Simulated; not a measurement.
**Ti2Sn: the effect of functional**

The system is Ti2Sn.

```xyz
6
Lattice="4.6530 0.0000 0.0000 -2.3265 4.0296 0.0000 0.0000 0.0000 5.7000" Properties=species:S:1:pos:R:3 pbc="T T T"
Sn    2.3265    1.3432    4.2750
Sn    0.0000    2.6864    1.4250
Ti    0.0000    0.0000    2.8500
Ti    0.0000    0.0000    0.0000
Ti    2.3265    1.3432    1.4250
Ti    0.0000    2.6864    4.2750
```

Alike in all runs:

```yaml
Program: an electronic-structure code
Task: band structure
Potentials_or_basis: built-in PAW
Cutoff: "420 eV (not typed: the program's choice for these potentials)"
k_mesh: 7 × 7 × 5
Occupations: fermi-dirac, width 0.05 eV
Spin: no spin polarisation
```

```csv
functional,pressure (GPa)
LDA,-4.4
PBE,4.3
PBEsol,?
```

Task: What does the run with functional PBEsol give?

Result: Pressure -0.5 GPa.

Caveats: the PAW data sets come from PBE, with cores solved anew for the run's functional, which leaves a small shift of forces and pressure (some runs).

Wall time of the runs with 6 atoms in the input: PBEsol band structure, 15 s; PBE band structure, 16 s; LDA band structure, 26 s. They ran on one thread of Intel Xeon at 2.3 GHz. The times give a sense of scale, and aren't a controlled comparison. The hosts were shared, and the program was a development build.
